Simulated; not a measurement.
## A run on Hf₂Si that went wrong

Someone meant to compute Hf₂Si with PBEsol, plane waves and PAW and wrote this input.

```yaml
crystal:
  lattice:
    - [-3.275352224, 3.275352224, 2.582823393]
    - [3.275352224, -3.275352224, 2.582823393]
    - [3.275352224, 3.275352224, -2.582823393]
  atoms:
    - { symbol: Hf, position: [0.84351362, 0.65648638, 0.5] }
    - { symbol: Hf, position: [0.34351362, 0.84351362, 0.18702724] }
    - { symbol: Hf, position: [0.15648638, 0.34351362, 0.5] }
    - { symbol: Hf, position: [0.65648638, 0.15648638, 0.81297276] }
    - { symbol: Si, position: [0.75, 0.75, 0.0] }
    - { symbol: Si, position: [0.25, 0.25, 0.0] }
basis:
  ecutwfc: 420
kpoints:
  mp_grid: { grid: [10, 10, 10] }
hamiltonian:
  xc: pbesol
scf:
  occupations: { method: gaussian, width: 0.1 }
  max_iter: 12
  convergence: { dr2_threshold: "1e-19 eV" }
output:
  forces: true
  stress: true
  eigenvalues: true
```

Command:

```bash
dft run input.yaml --threads 1 --pin off --max-ram 2560MiB --backend cpu --events-out ev --progress --plain --runs-dir out
```

From the log (HF is the Harris–Foulkes energy, dr2 the density residual in eV):

```text
Pseudopotential: Hf, paw, valence charge 26, recommended cutoff 420 eV (normal)
Pseudopotential: Si, paw, valence charge 4, recommended cutoff 420 eV (normal)
Crystal: 6 atoms, lattice volume = 110.833 Å³
Basis set: ecut = 420 eV, 2153 PW (Γ), exchange–correlation on 72×72×72 points (8 copies of the dense FFT grid, shifted against one another)
Bands: 68, of which v1, the nominal top of the filled ones, is band 56 counted from 1 (55 counted from 0)
Symmetry: 16 space group operations
Space group: I4/mcm (ITA 140), of the structure as read, at distance tolerance 4.8e-5 Å
k-points: 102 of 1000
PAW frozen core: Hf, regenerated for the run's functional, and the local potential with it (the file was generated under x = pbe(κ = 0.804, μ = 0.2195), c = pbe(β = 0.0667))
PAW frozen core: Si, regenerated for the run's functional, and the local potential with it (the file was generated under x = pbe(κ = 0.804, μ = 0.2195), c = pbe(β = 0.0667))
Initial density: superposition of atomic densities, corrected by the library's trained network
SCF iter   1: HF=-63639.861976 eV  Δρ=4.01e-3  dr2=1.75e-2
SCF iter   2: HF=-63639.860226 eV  Δρ=2.37e-3  dr2=7.42e-3
SCF iter   3: HF=-63639.859363 eV  Δρ=6.10e-4  dr2=5.26e-4
SCF iter   4: HF=-63639.858857 eV  Δρ=3.13e-4  dr2=9.30e-5
   ...
SCF iter  10: HF=-63639.858811 eV  Δρ=7.40e-8  dr2=5.10e-12
SCF iter  11: HF=-63639.858811 eV  Δρ=1.79e-8  dr2=5.00e-13
SCF iter  12: HF=-63639.858811 eV  Δρ=4.08e-9  dr2=1.20e-14
Error: did not converge after 12 iterations: dr2 = 1.20e-14 (threshold 1.00e-19), under the density mixer `msr1`, which `scf.mixing.algorithm: auto` chose by the deck's other keys (type `scf.mixing.algorithm: msr1` to keep it); raise `scf.max_iter`, which need not help a stalled SCF …
```

Task: Which fault does the input hold?
A. An atom listed twice
B. A smearing that washes the moments out
C. A cutoff meant in rydberg typed as eV
D. A charge on a gapped cell under fixed occupations
E. An SCF threshold too tight for the iterations allowed

Result: E. The residual can't fall so far within the iterations allowed. The cure is the default threshold.

Fix:

```diff
 scf:
-  max_iter: 12
-  convergence: { dr2_threshold: "1e-19 eV" }
```

The mended run converges, with a pressure of -2.40 GPa, a largest force of 0.044 eV/Å, no gap.

Time of the mended run: 80 s on 1 thread of Intel(R) Xeon(R) Processor @ 2.50GHz (Skylake/Cascade Lake), on a shared host, peak memory 0.77 GiB.